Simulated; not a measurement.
Runs of the program on CdI2. It takes space group P-3m1 (No. 164, trigonal). Conventional cell: a = 4.244 Å, b = 4.244 Å, c = 6.859 Å, α = 90.00°, β = 90.00°, γ = 120.00°. Around I (site symmetry 3m) lie 3 Cd at 2.99 Å. Around Cd (site symmetry -3m) lie 6 I at 2.99 Å.

```csv
task,level,k mesh,cutoff (eV),smearing,points for each segment of the path,gap on the mesh (eV),pressure (GPa),V0 of scaled cells (Å³/atom),B0 (GPa),largest force (eV/Å)
equation of state,PBEsol,7 × 7 × 4,420,fermi-dirac 0.05 eV,-,-,-,35.24,35,-
band structure,PBE,7 × 7 × 4,420,fermi-dirac 0.05 eV,14,2.42,(c),-,-,0.12
equation of state,LDA,7 × 7 × 4,420,fermi-dirac 0.05 eV,-,-,-,33.85,(a),-
band structure,PBEsol,7 × 7 × 4,420,fermi-dirac 0.05 eV,14,2.34,(b),-,-,0.10
Born charges and dielectric tensor,PBE,6 × 6 × 4,420,fixed,-,2.40,-,-,-,-
band structure,LDA,7 × 7 × 4,420,fermi-dirac 0.05 eV,14,2.21,-1.8,-,-,0.22
equation of state,r2SCAN,7 × 7 × 4,500,fermi-dirac 0.05 eV,-,-,-,36.78,34,-
```

Alike in all rows: potentials or basis built-in PAW; no spin polarisation; cell as given.

Estimate the missing entries.

(a) 40; (b) -0.4; (c) 1.9.

Caveats: this functional lacks dispersion, which binds the layers, so the pressure and a relaxed spacing across them are unreliable (some runs); spin-orbit coupling is left out, which moves the levels of the heavy elements (some runs); the cell was scaled at fixed shape and fractional positions, which overstates the stiffness of a crystal with free parameters, most of all of layers and chains (some runs); the PAW data sets come from PBE, with cores solved anew for the run's functional, which leaves a small shift of forces and pressure (some runs); the PAW data sets were made with another functional, which shifts forces and pressure a little (some runs).

A k mesh can miss the band edges, and the runs leave out spin-orbit coupling on Cd, I.

Timing: 7 timed runs behind this (inputs of 3 atoms) took 11 s to 2.5 min of wall time each (median 27 s), on 1 to 2 threads of Intel Xeon at 2.3 GHz or Intel Xeon at 2.7 GHz. For example: PBEsol band structure, 11 s on 2 threads; PBE band structure, 14 s on one thread; LDA band structure, 20 s on one thread; PBEsol equation of state, 27 s on 2 threads; LDA equation of state, 28 s on 2 threads; r2SCAN equation of state, 56 s on 2 threads. This isn't a like-for-like benchmark. The hosts were shared, and the program was a development build.
